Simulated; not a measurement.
# As2S3 (P2_1/c): the band gap by level of theory

Measured values to be reproduced:
- lattice constant a: 4.2626 ± 0.0005 Å (a, P21/c setting; 300 K; synchrotron powder XRD; powder; “Orpiment under compression: metavalent bonding at high pressure”, 2019, arxiv:1907.11227)
- lattice constant b: 9.6056 ± 0.0007 Å (b, P21/c setting; 300 K; synchrotron powder XRD; powder; “Orpiment under compression: metavalent bonding at high pressure”, 2019, arxiv:1907.11227)
- lattice constant c: 12.1836 ± 0.0012 Å (c, P21/c setting; 300 K; synchrotron powder XRD; powder; “Orpiment under compression: metavalent bonding at high pressure”, 2019, arxiv:1907.11227)

The calculated numbers come from an electronic-structure code. Calculated for a static, non-magnetic cell.

As2S3 (P2_1/c) from a database of computed structures, relaxed with r2SCAN+rVV10. The symmetry is P2_1/c (No. 14, monoclinic); conventional cell a = 4.277 Å, b = 9.634 Å, c = 12.194 Å, β = 110.0°, 23.60 Å³ an atom. As has 3 S at 2.25–2.30 Å; As has 3 S at 2.27–2.29 Å; S has 2 As at 2.29–2.30 Å; S has 2 As at 2.28–2.29 Å; S has 2 As at 2.25–2.27 Å.

On this one geometry the levels give:
```json
{"level": "PBE+SOC", "k mesh": "6×4×2", "gap (eV)": "1.81", "kind": "indirect", "edges": "Y₂ → (-0.078, 0.266, 1/3)", "least direct gap (eV)": "2.08"}
{"level": "r2SCAN", "k mesh": "6×4×2", "gap (eV)": "2.10", "kind": "indirect", "edges": "Y₂ → (-0.078, 0.266, 1/3)", "least direct gap (eV)": "2.37"}
{"level": "HSE06", "k mesh": "4×2×2", "gap (eV)": "2.71", "kind": "indirect", "edges": "Y₂ → (-0.078, 0.266, 1/3)", "least direct gap (eV)": "2.94"}
{"level": "PBE0", "k mesh": "4×2×2", "gap (eV)": "3.40", "kind": "indirect", "edges": "Y₂ → (-0.078, 0.266, 1/3)", "least direct gap (eV)": "3.64"}
```
Wave cutoffs: 420 eV, 500 eV (r2SCAN).
Points off the special ones are mesh points or PBE's searched band edges, reused at the other levels. PBE's own run along the path (1.85 eV) came before the search for the edges and missed one, so it isn't listed.

HSE06 gives an indirect gap of 2.71 eV, from Y₂ to k = (-0.078, 0.266, 1/3); the least direct gap is 2.94 eV at Γ.

Among these functionals the gap stays indirect.

r2SCAN (ground state on 6×2×2): ε∞: a tensor with principal values 5.32, 6.84, 8.55. Born charges, averaged over directions: As +2.13, S -1.50 to -1.32 e. The program notes that the ground state's band table doesn't vouch for all the bands that the response reads.

Comparison with experiment:
- Lattice constant a, measured 4.2626 Å: PBE-D3(BJ) 4.055 (-4.9 %), r2SCAN+rVV10 4.277 (+0.3 %).
- Lattice constant b, measured 9.6056 Å: PBE-D3(BJ) 9.391 (-2.2 %), r2SCAN+rVV10 9.634 (+0.3 %).
- Lattice constant c, measured 12.1836 Å: PBE-D3(BJ) 12.212 (+0.2 %), r2SCAN+rVV10 12.194 (+0.1 %).
The calculated lattice is static; the measured one holds thermal expansion and zero-point motion. Reports marked as nanostructured, strained, doped, implanted or mixed samples, and transport gaps, were set aside.

Only the levels marked +SOC include spin-orbit coupling.

Coordinates of k points refer to the reciprocal vectors of the primitive cell of the runs.

The meshes of the hybrids are coarse, so their gaps aren't converged to the digits shown.

Timing: 8 timed runs behind this (inputs of 20 atoms) took 17 s to 4.8 min of wall time each (median 72 s), on one NVIDIA H100 GPU, with 2 threads of AMD EPYC 7R13 (Zen 3). For example: PBE band structure, 21 s; r2SCAN single point, 29 s; r2SCAN+rVV10 relaxation, 56 s; PBE-D3(BJ) relaxation, 87 s; PBE0 single point, 2.6 min; HSE06 single point, 3.9 min. Each time covers all that its run computed. The hosts were shared with other jobs. The program was a development build.
